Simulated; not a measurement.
Crystal: BaMnO3.

```
Ba Mn O
1.0
     4.03331    0.00000    0.00000
     0.00000    4.03331    0.00000
     0.00000    0.00000    4.03331
Ba Mn O
1 1 3
Direct
  0.50000 0.50000 0.50000
  0.00000 0.00000 0.00000
  0.00000 0.00000 0.50000
  0.00000 0.50000 0.00000
  0.50000 0.00000 0.00000
```

Measurements of this composition are mostly on another form, of space group No. 166.

| Property | Result |
| --- | --- |
| Program | unnamed code |
| Task | single point |
| Functional | PBE |
| Potentials or basis | built-in PAW |
| Cutoff | 420 eV (not typed: the program's choice for these potentials) |
| k mesh | 7 × 7 × 7 |
| Occupations | fermi-dirac, width 0.05 eV |
| Spin | collinear spin, ferromagnetic start |
| Starting moments | [0.0, 4.0, 0.0, 0.0, 0.0] μB |

On this cell: pressure -8.9 GPa; largest force zero by symmetry; net moment 3.02 μB per cell; site moments Ba +0.00; Mn +2.63; O +0.02 μB; band gap on the k mesh none (metal or under the smearing width).

The same run follows on a disturbed copy (atoms moved at random, drawn with an rms of 0.05 Å):

```
Ba Mn O
1.0
     4.03331    0.00000    0.00000
     0.00000    4.03331    0.00000
     0.00000    0.00000    4.03331
Ba Mn O
1 1 3
Direct
  0.49914 0.51005 0.49892
  0.99425 0.00732 0.99994
  0.98749 0.99330 0.49930
  0.98947 0.51362 0.99772
  0.49673 0.00085 0.00189
```

Question: What changes?

Answer: The energy (extrapolated to zero smearing) moves by +4.2 meV/atom; pressure -8.7 GPa; largest force 0.359 eV/Å; net moment 3.02 μB per cell; site moments Ba +0.00; Mn +2.61; O +0.02 μB; band gap on the k mesh none (metal or under the smearing width).

Forces on the atoms (eV/Å):
```
Ba  -0.121 -0.087  0.017
Mn  -0.039 -0.189  0.012
O    0.162  0.320 -0.009
O    0.134 -0.264  0.017
O   -0.136  0.220 -0.037
```

Caveats: a cell with one magnetic atom can't hold antiferromagnetic order, which such compounds often take; semilocal functionals often make such compounds metallic where correlation or magnetic order opens a gap, which also shifts bond lengths.

Of two timed runs behind this (PBE single point; inputs of 5 atoms), the shorter took 5 s of wall time and the longer 52 s, on 2 threads of Arm Neoverse V2. Launch command: `dft run input.yaml --threads 2 --pin off --max-ram 5120MiB --backend cpu --events-out ev --progress --plain --runs-dir out`. The hosts were shared with other jobs. The program was a development build.
